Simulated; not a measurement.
**ZrN (Fm-3m): LDA against PBEsol and r²SCAN**

```xyz
2
Lattice="0.0000 2.2625 2.2625 2.2625 0.0000 2.2625 2.2625 2.2625 0.0000" Properties=species:S:1:pos:R:3 pbc="T T T"
Zr    2.2625    2.2625    2.2625
N     0.0000    0.0000    0.0000
```

This cell (11.58 Å³ an atom) was relaxed by PAW under LDA, and each functional gets its own cell relaxed so. Quantity: harmonic phonons by finite displacements (negative means unstable), on a 2×2×2 q mesh.

Runs: (1) LDA, all-electron LAPW, scalar-relativistic; k mesh 14×14×14, Fermi-Dirac smearing of 0.100 eV, basis error target 0.5 meV/atom. (2) PBEsol, all-electron LAPW, scalar-relativistic; k mesh 14×14×14, Fermi-Dirac smearing of 0.100 eV, basis error target 1 meV/atom. (3) r²SCAN, all-electron LAPW, scalar-relativistic; k mesh 14×14×14, Fermi-Dirac smearing of 0.080 eV, basis error target 1 meV/atom.

Under LDA: highest mode = 515 cm⁻¹, lowest at L = 169 cm⁻¹, lowest at X = 206 cm⁻¹, highest at Γ = 512 cm⁻¹.

Problem. Which way does PBEsol move the volume, and by how much?

Solution. a = 4.553 Å, 11.80 Å³ an atom: 1.8 % larger.

Problem. What does PBEsol give for these quantities?

Solution. 

| quantity | LDA | PBEsol | change |
| --- | --- | --- | --- |
| highest mode | 515 cm⁻¹ | 502 cm⁻¹ | -2 % |
| lowest at L | 169 cm⁻¹ | 164 cm⁻¹ | -3 % |
| lowest at X | 206 cm⁻¹ | 202 cm⁻¹ | -2 % |
| highest at Γ | 512 cm⁻¹ | 499 cm⁻¹ | -3 % |

Problem. Which way does r²SCAN move the volume, and by how much?

Solution. a = 4.587 Å, 12.06 Å³ an atom: 4.1 % larger.

Problem. What does r²SCAN give for these quantities?

Solution. 

```tsv
quantity	LDA	r²SCAN	change
highest mode	515 cm⁻¹	491 cm⁻¹	-5 %
lowest at L	169 cm⁻¹	157 cm⁻¹	-7 %
lowest at X	206 cm⁻¹	200 cm⁻¹	-3 %
highest at Γ	512 cm⁻¹	487 cm⁻¹	-5 %
```

Limits of these numbers: responses of metals move with mesh and smearing.

Wall-clock times, where recorded: r2SCAN phonon run, 17 min on 2 threads of Arm Neoverse V1; LDA phonon run, 18 min on 2 threads of AMD EPYC 7R13 (Zen 3); PBEsol phonon run, 19 min on one thread of Intel Xeon Platinum 8488C (Sapphire Rapids). Launch command of the longest: `dft run input.yaml --threads 1 --pin off --max-ram 3072MiB --backend cpu --events-out ev --progress --plain --runs-dir out`. Each time covers all that its run computed. The hosts were shared with other jobs. The program was a development build.
